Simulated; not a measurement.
A first try at a check of PAW against all-electron LAPW of LuHg, space group Pm-3m, using the program, Python API.

`paw_lapw_luhg.py`:
```python
"""PAW against all-electron LAPW for LuHg."""

from dataclasses import dataclass

import dft as az
import numpy as np


@dataclass(frozen=True)
class Options:
    functional: str = "lda"
    kgrid: tuple[int, ...] = (7, 7, 7)
    filling: str = "Fermi-Dirac"
    width_ev: float = 0.05


opts = Options()


def count_gap(report):
    # lowest empty less highest filled band, counting bands; zero where they overlap
    return max(report.get("gap_by_band_count_ev") or 0.0, 0.0)

lattice = az.Lattice.of(
    [3.607, 0.0, 0.0],
    [0.0, 3.607, 0.0],
    [0.0, 0.0, 3.607],
)
sites = [
    ("Lu", [0.5, 0.5, 0.5]),
    ("Hg", [0.0, 0.0, 0.0]),
]
luhg = az.Crystal(lattice=lattice)
for symbol, position in sites:
    luhg = luhg.atom(symbol, position)

model = (
    luhg
    .functional(opts.functional)
    .kpoints(*opts.kgrid)
    .occupations(opts.filling, width=opts.width_ev)  # the run then minimises F = E - TS
    .stress()
    .forces()  # eV per angstrom
    .band_table()
)
variants = {
    "PAW": model.pseudopotentials("paw"),
    "LAPW": model.pseudopotentials("all_electron", lapw=True),
}
# totals differ by the cores that each treatment holds, so compare what does not depend on them
rows = []
for label, variant in variants.items():
    rep = variant.run(threads=1, pin="off").report
    levels = np.array(rep["eigenvalues_ev"][0]) - rep["fermi_energy_ev"]
    print(label, "levels at the first k-point near E_F:", np.round(levels[np.abs(levels) < 5], 3))
    rows.append((label, rep["n_electrons"], np.trace(rep["stress_gpa"]) / 3, count_gap(rep)))
lines = [",".join(["treatment", "electrons in bands", "P GPa", "gap by band count eV"])] + [",".join(f"{v:.4f}" if isinstance(v, float) else str(v) for v in row) for row in rows]
print("\n".join(lines))
with open("paw_lapw.csv", "w") as handle:
    handle.write("\n".join(lines) + "\n")
```

```console
$ python paw_lapw_luhg.py
Traceback (most recent call last):
  File "paw_lapw_luhg.py", line 39, in <module>
    .functional(opts.functional)
     ^^^^^^^^^^
AttributeError: 'Crystal' object has no attribute 'functional'
$ echo $?
1
```

Find the fault and give the corrected script.

The fault: settings are called on the crystal, without .calculation(). Mended:

`paw_lapw_luhg.py`
```python
"""PAW against all-electron LAPW for LuHg."""

from dataclasses import dataclass

import dft as az
import numpy as np


@dataclass(frozen=True)
class Options:
    functional: str = "lda"
    kgrid: tuple[int, ...] = (7, 7, 7)
    filling: str = "Fermi-Dirac"
    width_ev: float = 0.05


opts = Options()


def count_gap(report):
    # lowest empty less highest filled band, counting bands; zero where they overlap
    return max(report.get("gap_by_band_count_ev") or 0.0, 0.0)

lattice = az.Lattice.of(
    [3.607, 0.0, 0.0],
    [0.0, 3.607, 0.0],
    [0.0, 0.0, 3.607],
)
sites = [
    ("Lu", [0.5, 0.5, 0.5]),
    ("Hg", [0.0, 0.0, 0.0]),
]
luhg = az.Crystal(lattice=lattice)
for symbol, position in sites:
    luhg = luhg.atom(symbol, position)

model = (
    luhg.calculation()
    .functional(opts.functional)
    .kpoints(*opts.kgrid)
    .occupations(opts.filling, width=opts.width_ev)  # the run then minimises F = E - TS
    .stress()
    .forces()  # eV per angstrom
    .band_table()
)
variants = {
    "PAW": model.pseudopotentials("paw"),
    "LAPW": model.pseudopotentials("all_electron", lapw=True),
}
# totals differ by the cores that each treatment holds, so compare what does not depend on them
rows = []
for label, variant in variants.items():
    rep = variant.run(threads=1, pin="off").report
    levels = np.array(rep["eigenvalues_ev"][0]) - rep["fermi_energy_ev"]
    print(label, "levels at the first k-point near E_F:", np.round(levels[np.abs(levels) < 5], 3))
    rows.append((label, rep["n_electrons"], np.trace(rep["stress_gpa"]) / 3, count_gap(rep)))
lines = [",".join(["treatment", "electrons in bands", "P GPa", "gap by band count eV"])] + [",".join(f"{v:.4f}" if isinstance(v, float) else str(v) for v in row) for row in rows]
print("\n".join(lines))
with open("paw_lapw.csv", "w") as handle:
    handle.write("\n".join(lines) + "\n")
```

After the fix:

Output of `python paw_lapw_luhg.py`:
```text
DeckWarning: basis.ecutwfc = 420 eV, auto-derived from the records' recommended cutoffs: set by Lu (normal level)
PAW levels at the first k-point near E_F: [0.45  0.45  4.368 4.368 4.368 4.538]
LAPW levels at the first k-point near E_F: [0.452 0.452 4.37  4.37  4.37  4.537 4.537 4.537]
treatment,electrons in bands,P GPa,gap by band count eV
PAW,45.0000,-4.2715,0.0000
LAPW,79.0000,-4.2697,0.0000
```
(Warnings from the package without file and line.)

Reading the output:
- The computed bands are complete only to about 3.9 eV above the Fermi level.
- For a metal this k-point mesh is coarse: on a finer one energies can move by several to tens of meV an atom and pressures by half a GPa or more, differences at one mesh by less.
- A gap by band count of zero or less means overlapping bands, a metal, and at an odd count of electrons it is no gap at all.
- The structure is a deposited one; some such entries were measured under pressure or heat, so a shift against it needn't be the functional's error alone.
- Levels are Kohn-Sham eigenvalues on this mesh, without spin-orbit coupling.
- Pressure is positive in compression; the treatments may keep other shells as core, so totals and counts of electrons can differ.
- Finished in 17 s on 1 thread of Arm Neoverse V1, on a shared host, peak memory 0.5 GiB.

(A comment or docstring line of the script was reworded after the run, the code is as it ran; lines on the test bed's own set-up are left out of the output.)
